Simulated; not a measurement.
# Sr: the effect of functional

Sr:

```xyz
1
Lattice="0.0000 3.0219 3.0219 3.0219 0.0000 3.0219 3.0219 3.0219 0.0000" Properties=species:S:1:pos:R:3 pbc="T T T"
Sr    0.0000    0.0000    0.0000
```

The cell isn't the ideal one: volume scaled by 0.98.

Alike in all runs:

| Item | Value |
| --- | --- |
| Program | unnamed code |
| Task | single point |
| Potentials or basis | all-electron LAPW, scalar-relativistic |
| Cutoff | 71 eV (chosen from the basis error) |
| Basis error allowed | 0.001 eV/atom |
| k mesh | 8 × 8 × 8 |
| Occupations | fermi-dirac, width 0.05 eV |
| Spin | no spin polarisation |

| functional | pressure (GPa) |
| --- | --- |
| LDA | ? |
| PBEsol | -0.7 |
| r2SCAN | 0.3 |

Task: What does the run with functional LDA give?

Result: Pressure -1.4 GPa.

Wall times: LDA single point, 1.5 s; PBEsol single point, 1.6 s; r2SCAN single point, 3 s. They ran on one thread of Arm Neoverse V1. Each time covers all that its run computed. The hosts were shared, so the times are rough. The program was a development build.
